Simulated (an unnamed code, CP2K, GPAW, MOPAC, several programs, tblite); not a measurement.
**Many methods on one cell: HgO (P3_121)**

HgO (P3_121) from a database structure, relaxed with r2SCAN+rVV10 in the unnamed code, was computed with several methods. It is trigonal, P3_121 (No. 152); conventional cell a = 3.567 Å, c = 8.743 Å, 16.06 Å³ an atom. Hg is surrounded by 2 O at 2.04 Å; O is surrounded by 2 Hg at 2.04 Å. Spin-unpolarised throughout; all numbers are computed.

```xyz
6
Lattice="3.5670 0.0000 0.0000 -1.7835 3.0891 0.0000 0.0000 0.0000 8.7435" Properties=species:S:1:pos:R:3 pbc="T T T"
Hg    0.4308    0.7461    4.3717
Hg   -1.3527    2.3430    1.4572
Hg    2.7054    0.0000    7.2862
O     0.9595    1.6618    0.0000
O    -0.8240    1.4273    5.8290
O     1.6481    0.0000    2.9145
```

Gaps and times are for a single point on this cell; volume and bulk modulus come from each method's own relaxation or energy curve at fixed shape, which is too stiff where a cell has free coordinates or axes. Times are rough, from shared hosts (Arm Neoverse V2), and each method has its own mesh and cell size. A dagger marks a closed or tiny gap in a crystal that DFT finds insulating: a failure of the method or a wrong SCF state. A double dagger marks a value from a curve with shape and coordinates held. PM6 (MOPAC), PM7 (MOPAC), GFN1-xTB (tblite), GFN2-xTB (tblite) treat a cluster of cells at its zone centre, which samples few k points: where these miss a band edge, the gap comes out too large for that reason alone. Gaps from k meshes are read at a limited set of points (mesh, symmetry points, PBE's band edges), so each method's own least gap may be somewhat smaller. xTB and the PM methods were fitted mostly to molecules, and can miss a solid's gap by electronvolts. Minimal bases can be far off for gaps. Curves at held shape can't give the bulk modulus of a layered or molecular crystal, so none is listed. GLLB-SC's gap includes the derivative discontinuity. d marks a direct gap, i an indirect one (no mark: not told apart), a dash a value that wasn't computed or didn't pass its checks.

```tsv
method	kind	gap (eV)	own volume (Å³/atom)	bulk modulus (GPa)	atoms computed	processor time
GFN1-xTB (tblite)	tight binding	0.05†	–	–	54	–
PM6 (MOPAC)	semi-empirical	8.12	–	–	54	–
PM7 (MOPAC)	semi-empirical	5.61	16.43‡	–	54	–
GFN2-xTB (tblite)	tight binding	0.27†	15.04‡	–	54	–
light PBE (260 eV, its own mesh)	light plane-wave	1.27 i	–	–	6	3.4 s
PBE/SZV (CP2K)	small basis	1.17 i	–	–	6	–
PBE	semilocal	1.33 i	–	–	6	22 s
PBE/DZVP (CP2K)	small basis	1.28 i	17.39‡	–	6	–
r2SCAN	semilocal	1.59 i	–	–	6	52 s
GLLB-SC (GPAW)	model potential	2.32	–	–	6	–
```

Against r2SCAN (1.59 eV) and with closed or daggered gaps left aside, the nearest gap at the points sampled is that of PBE (-0.26 eV) and the farthest that of PM6 (MOPAC) (+6.53 eV). r2SCAN is only a yardstick of convenience: semilocal gaps usually lie below measured ones, which GLLB-SC and hybrids aim to mend.

Spin-orbit coupling is left out; in compounds of Pb, Bi, Tl or Hg it can lower a gap by up to about 1 eV, split its edges or invert the bands.
